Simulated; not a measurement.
# TiS2 (P-3m1): settings compared

The runs below take TiS2 through band structure, single point, equation of state, with PBEsol, LDA.

Everything below comes from runs of the program. Logs are shortened: lines on timing, memory, paths and dates and some standing lists are left out, and cuts for length are marked.

## Step 1: The structure

Symmetry: P-3m1, No. 164, trigonal system. The conventional cell has a = 3.412 Å, b = 3.412 Å, c = 5.695 Å, α = 90.00°, β = 90.00°, γ = 120.00°. Around Ti (site symmetry -3m) lie 6 S at 2.43 Å. Around S (site symmetry 3m) lie 3 Ti at 2.43 Å.

## Step 2: Band structure, PBEsol

File input.yaml:

```yaml
crystal:
  lattice:
    - [3.412, 0.0, 0.0]
    - [-1.706, 2.9548786777, 0.0]
    - [0.0, 0.0, 5.695]
  atoms:
    - { symbol: Ti, position: [0.0, 0.0, 0.0] }
    - { symbol: S, position: [0.6666666667, 0.3333333333, 0.75] }
    - { symbol: S, position: [0.3333333333, 0.6666666667, 0.25] }
kpoints:
  mp_grid: { grid: [9, 9, 5] }
  band_path:
    path:
      - [0.0, 0.0, 0.0]
      - [0.5, 0.0, 0.0]
      - [0.3333333333, 0.3333333333, 0.0]
      - [0.0, 0.0, 0.0]
      - [0.0, 0.0, 0.5]
      - [0.5, 0.0, 0.5]
      - [0.3333333333, 0.3333333333, 0.5]
      - [0.0, 0.0, 0.5]
    npoints: 8
scf:
  occupations: { method: fermi_dirac, width: 0.05 }
hamiltonian:
  xc: pbesol
  pseudopotentials: { kind: all_electron, lapw: { basis_error: 0.002 } }
output:
  forces: true
  stress: true
  eigenvalues: true
```

Potentials or basis: all-electron LAPW, scalar-relativistic.

The run is started by

```bash
dft run input.yaml --threads 2 --pin off --max-ram 8192MiB --backend cpu --events-out ev --progress --plain --runs-dir out
```

Log:

```text
Warning: RAYON_NUM_THREADS=2 ignored (pool sized by the plan → 2); use --threads N
LAPW: plane waves up to 7.775 Å⁻¹, error target 2.0e-3 eV per atom; small_component_spin mean_spin; S in spheres of 1.085 Å, 14 of its electrons in bands, Dirac shells []; Ti in spheres of 1.345 Å, 12 of its electrons in bands, Dirac shells [] (how accurate: hamiltonian.pseudopotentials.lapw.basis_error, Limitations)
Engine: dft, x86_64-unknown-linux-gnu
Pseudopotentials: kind: all_electron
Pseudopotential: Ti, LAPW, valence charge 12, lapw/all_electron/scalar/gaussian/Ti, Koelling and Harmon's equation, gaussian nucleus
Pseudopotential: S, LAPW, valence charge 14, lapw/all_electron/scalar/gaussian/S, Koelling and Harmon's equation, gaussian nucleus
Functional definition: PBEsol
  exchange = pbesol_x
  correlation = pbesol_c
Crystal: 3 atoms, lattice volume = 57.417 Å³
Basis set: ecut = 230.3389738088149 eV, 465 PW (Γ), exchange–correlation at level 2
Bands: 24, of which v1, the nominal top of the filled ones, is band 20 counted from 1 (19 counted from 0)
Symmetry: 12 space group operations
Space group: P-3m1 (ITA 164), of the structure as read, at distance tolerance 3.9e-5 Å
k-points: 50 of 405
Non-local potential: Ti, projectors of the file, none
Non-local potential: S, projectors of the file, none
Initial density: superposition of atomic densities (chi_scale 0.1, normalization cell, long waves kept (reshape's long-wave potential 0.09 eV rms))
Initial wavefunctions: plane waves of lowest kinetic energy (no species holds an atomic orbital)
Functional: x = pbesol(κ = 0.804, μ = 0.12345679012345678), c = pbesol(β = 0.046)
iter 1 solved again at ethr=4.07e-3 eV; its pass at ethr=1.00e-1 eV (dr2=1.63e0 eV) is discarded
SCF iter   1: F=—  HF=-44903.462975 eV  |F-HF|=—  |Δ(HF+E_count)|=         —  Δρ=4.73e-2  dr2=1.63e0  ethr=4.07e-3  ⟨swp⟩=2.0  Hψ=8660  notcnv=0
preconditioner: auto → Resta (q_TF=auto, 2.569 Å⁻¹)  ε∞=7.3  [insulator: Δε(μ)=0.741 eV  Ē_g=7.802 eV  σ=0.050 eV  W_gap=1.00  n_scr=22 (ndim 8)  ℏωp=19.6 eV  f_vac=0.017  D(μ)=0.00/eV (n_scr^D=0)  ε∞_Penn≈7.3]
SCF iter   2: F=—  HF=-44903.609926 eV  |F-HF|=—  |Δ(HF+E_count)|=   1.47e-1  Δρ=5.49e-2  dr2=5.75e0  ethr=4.07e-3  ⟨swp⟩=3.0  Hψ=3951  notcnv=0  recentre
preconditioner: auto → LDOS  [metal: Δε(μ)=0.041 eV  Ē_g=6.193 eV  σ=0.050 eV  W_gap=0.20  n_scr=22 (ndim 8)  ℏωp=19.6 eV  f_vac=0.020  D(μ)=1.63/eV (n_scr^D=10)  β→1.0]
SCF iter   3: F=—  HF=-44902.866670 eV  |F-HF|=—  |Δ(HF+E_count)|=   7.43e-1  Δρ=2.76e-2  dr2=5.54e-1  ethr=4.07e-3  ⟨swp⟩=3.0  Hψ=3653  notcnv=0
iter 4 solved again at ethr=2.40e-5 eV; its pass at ethr=1.39e-3 eV (dr2=9.61e-3 eV) is discarded
SCF iter   4: F=—  HF=-44902.644286 eV  |F-HF|=—  |Δ(HF+E_count)|=   2.22e-1  Δρ=2.70e-3  dr2=8.99e-3  ethr=2.40e-5  ⟨swp⟩=2.7  Hψ=6306  notcnv=0
SCF iter   5: F=—  HF=-44902.643673 eV  |F-HF|=—  |Δ(HF+E_count)|=         —  Δρ=5.25e-4  dr2=2.63e-4  ethr=2.25e-5  ⟨swp⟩=2.8  Hψ=3499  notcnv=0
the basis was enlarged: its passes take 147.5 KiB over the memory plan, 2 of 2 planned eigensolver slots
SCF iter   6: F=—  HF=-44902.643560 eV  |F-HF|=—  |Δ(HF+E_count)|=   1.13e-4  Δρ=9.87e-5  dr2=4.04e-6  ethr=6.57e-7  ⟨swp⟩=2.3  Hψ=3445  notcnv=0
SCF iter   7: F=—  HF=-44902.643563 eV  |F-HF|=—  |Δ(HF+E_count)|=   2.98e-6  Δρ=2.97e-5  dr2=1.07e-6  ethr=1.01e-8  ⟨swp⟩=3.0  Hψ=3745  notcnv=0
SCF iter   8: F=-44902.643563 eV  HF=-44902.643563 eV  |F-HF|=5.10e-8  |Δ(HF+E_count)|=   2.35e-7  Δρ=3.94e-6  dr2=1.84e-8  ethr=2.69e-9  ⟨swp⟩=2.0  Hψ=3422  notcnv=0
SCF 1 converged in 8 iterations: F = -44902.643563 eV  dr2 = 1.84e-8
NSCF: frozen V_eff on 57 k-points
SCF converged after 8 iterations
Free energy (F): -44902.643563 eV
Harris-Foulkes:  -44902.643563 eV  (|F-HF|=5.10e-8)
Internal energy: -44902.637870 eV  (E = F + TS)
E sigma→0 (E₀):  -44902.640716 eV
Entropy (-TS):   -0.005693 eV (-1.898 meV/atom)
Fermi energy:    8.431675 eV
--- Per-component energies (eV) ---
  E_band       = -2679.762745
  E_kinetic    = 45209.717634
  E_xc         = -2481.497796
  E_electrostatic = -87630.857709  (all electrons and nuclei)
  E_smearing   = -0.005693  (= −TS)
  E_closure    = 0.000000  (closes the sum)
  E_atoms      = -44882.681952  (free atoms, spherical and without spin; not in F)
  Σ components = -44902.643563   (vs F -44902.643563, Δ=0.00e0)
  Basis errors (estimates in eV, not in F): energy 8.5e-4 per atom: plane waves 7.4e-4 (4.3e-4 summed), levels above the bands 1.8e-28, relativity 4.4e-8, radial functions 1.0e-4, core shells 2.1e-7; eigenvalues (radial functions only) 3.5e-6; not estimated: angular momenta, meshes, grids; target (lapw.basis_error) 2.0e-3; muffin-tin radii S 1.085 Å, Ti 1.345 Å
--- Forces (eV/Å), atoms counted from 1 ---
  atom   1  Ti    -0.00000000     0.00000000     0.00000000
  atom   2  S      0.00000000     0.00000000     0.27285402
  atom   3  S     -0.00000000    -0.00000000    -0.27285402
  max |Σ_I F_I| component: 2.65e-31 eV/Å
--- Stress (GPa, compression-positive) ---
       -4.100471       0.000000       0.000000
        0.000000      -4.100471      -0.000000
        0.000000      -0.000000      -2.502308
  P = ⅓ Tr σ = -3.5678 GPa (-35.678 kbar)
--- Band table (eV; the first three rows and the last of 50) ---
  k-point 0: bands = ["-196.3080", "-196.3080", "-141.3652", "-141.3652", "-141.3652", "-141.3652", "-141.3571", "-141.3570", "-48.9335", "-25.2714", "-25.2268", "-25.2268", "-5.3145", "-3.6077", "3.0507", "5.6721", "5.6721", "8.4268", "8.5266", "8.5266", "8.9139", "8.9139", "9.3159", "11.9025"]
  k-point 1: bands = ["-196.3080", "-196.3080", "-141.3652", "-141.3652", "-141.3652", "-141.3652", "-141.3571", "-141.3570", "-48.9335", "-25.2714", "-25.2268", "-25.2268", "-5.2164", "-3.7860", "3.4305", "5.6874", "5.6874", "7.5696", "8.4625", "8.4625", "8.9080", "8.9080", "9.6737", "12.0081"]
  k-point 2: bands = ["-196.3080", "-196.3080", "-141.3652", "-141.3652", "-141.3652", "-141.3652", "-141.3571", "-141.3571", "-48.9335", "-25.2715", "-25.2268", "-25.2268", "-4.9903", "-4.1331", "4.3253", "5.7129", "5.7129", "6.2814", "8.3642", "8.3642", "8.8969", "8.8969", "9.8953", "12.1800"]
  k-point 49: bands = ["-196.3080", "-196.3080", "-141.3652", "-141.3652", "-141.3652", "-141.3652", "-141.3571", "-141.3571", "-48.9197", "-25.3177", "-25.3177", "-25.2421", "-3.4033", "-3.4033", "4.0383", "4.0383", "4.5165", "5.4758", "6.2106", "6.2106", "9.5890", "9.9150", "9.9150", "12.0265"]
```

Run time: 8.8 s. Hardware: 2 threads of AMD EPYC 7R13 (Zen 3), shared host; peak memory 0.37 GiB.

What came out:

- Free energy: -44902.6436 eV
- Pressure: -3.6 GPa
- Largest force: 0.273 eV/Å
- Band gap along the path: none (metal or under the smearing width)

Forces in eV/Å, atoms in the order of the input:
```
Ti   0.000  0.000  0.000
S    0.000  0.000  0.273
S    0.000  0.000 -0.273
```

Stress tensor (GPa, compression positive):
```
-4.10  0.00  0.00
 0.00 -4.10  0.00
 0.00  0.00 -2.50
```

Levels at the corners of the path, in eV from the Fermi level:
```csv
point,band 18,band 19,band 20,band 21,band 22,band 23
Γ,0.00,0.09,0.09,0.48,0.48,0.88
M,-2.66,-2.61,-1.58,0.20,1.52,1.92
K,-2.64,-2.64,-2.34,1.14,1.79,1.79
Γ,0.00,0.09,0.09,0.48,0.48,0.88
A,-2.47,-0.08,-0.08,0.46,0.46,1.49
L,-2.80,-1.25,-1.24,-0.08,1.52,1.89
H,-3.05,-2.18,-2.18,1.16,1.46,1.46
A,-2.47,-0.08,-0.08,0.46,0.46,1.49
```

## Step 3: Single point, PBEsol, 17.99 Å³/atom (volume scaled by 0.94)

File input.yaml:

```yaml
crystal:
  lattice:
    - [3.3423478029, 0.0, 0.0]
    - [-1.6711739015, 2.8945581056, 0.0]
    - [0.0, 0.0, 5.5787428891]
  atoms:
    - { symbol: Ti, position: [0.0, 0.0, 0.0] }
    - { symbol: S, position: [0.6666666667, 0.3333333333, 0.75] }
    - { symbol: S, position: [0.3333333333, 0.6666666667, 0.25] }
kpoints:
  mp_grid: { grid: [9, 9, 5] }
scf:
  occupations: { method: fermi_dirac, width: 0.05 }
hamiltonian:
  xc: pbesol
  pseudopotentials: { kind: all_electron, lapw: { basis_error: 0.001 } }
output:
  forces: true
  stress: true
  eigenvalues: true
```

Potentials or basis: all-electron LAPW, scalar-relativistic.

The run is started by

```bash
dft run input.yaml --threads 2 --pin off --max-ram 8192MiB --backend cpu --events-out ev --progress --plain --runs-dir out
```

Wall time 6.5 s (2 threads of AMD EPYC 7R13 (Zen 3), shared host); peak memory 0.41 GiB.

It converged, with:

| Property | Result |
| --- | --- |
| Free energy | -44902.6570 eV |
| Pressure | 2.7 GPa |
| Largest force | 0.456 eV/Å |
| Band gap on the k mesh | none (metal or under the smearing width) |

## Step 4: Single point, PBEsol, 18.37 Å³/atom (volume scaled by 0.96)

Edit input.yaml of step 3 so:

```diff
@@ -2,5 +2,5 @@
   lattice:
-    - [3.3423478029, 0.0, 0.0]
-    - [-1.6711739015, 2.8945581056, 0.0]
-    - [0.0, 0.0, 5.5787428891]
+    - [3.365886239, 0.0, 0.0]
+    - [-1.6829431195, 2.9149429893, 0.0]
+    - [0.0, 0.0, 5.6180311053]
   atoms:
```

The run is started by

```bash
dft run input.yaml --threads 2 --pin off --max-ram 8192MiB --backend cpu --events-out ev --progress --plain --runs-dir out
```

Wall time 6 s (2 threads of AMD EPYC 7R13 (Zen 3), shared host); peak memory 0.41 GiB.

It converged, with:

```yaml
Free_energy: -44902.6681 eV
Pressure: 0.4 GPa
Largest_force: 0.195 eV/Å
Band_gap_on_the_k_mesh: none (metal or under the smearing width)
```

## Step 5: Single point, PBEsol, 18.76 Å³/atom (volume scaled by 0.98)

Edit input.yaml of step 4 so:

```diff
@@ -2,5 +2,5 @@
   lattice:
-    - [3.365886239, 0.0, 0.0]
-    - [-1.6829431195, 2.9149429893, 0.0]
-    - [0.0, 0.0, 5.6180311053]
+    - [3.3890999812, 0.0, 0.0]
+    - [-1.6945499906, 2.9350466796, 0.0]
+    - [0.0, 0.0, 5.6567773718]
   atoms:
```

The run is started by

```bash
dft run input.yaml --threads 2 --pin off --max-ram 8192MiB --backend cpu --events-out ev --progress --plain --runs-dir out
```

Wall time 6.1 s (2 threads of AMD EPYC 7R13 (Zen 3), shared host); peak memory 0.4 GiB.

It converged, with:

- Free energy: -44902.6635 eV
- Pressure: -1.7 GPa
- Largest force: 0.048 eV/Å
- Band gap on the k mesh: none (metal or under the smearing width)

(Continued in part 2 of 2.)
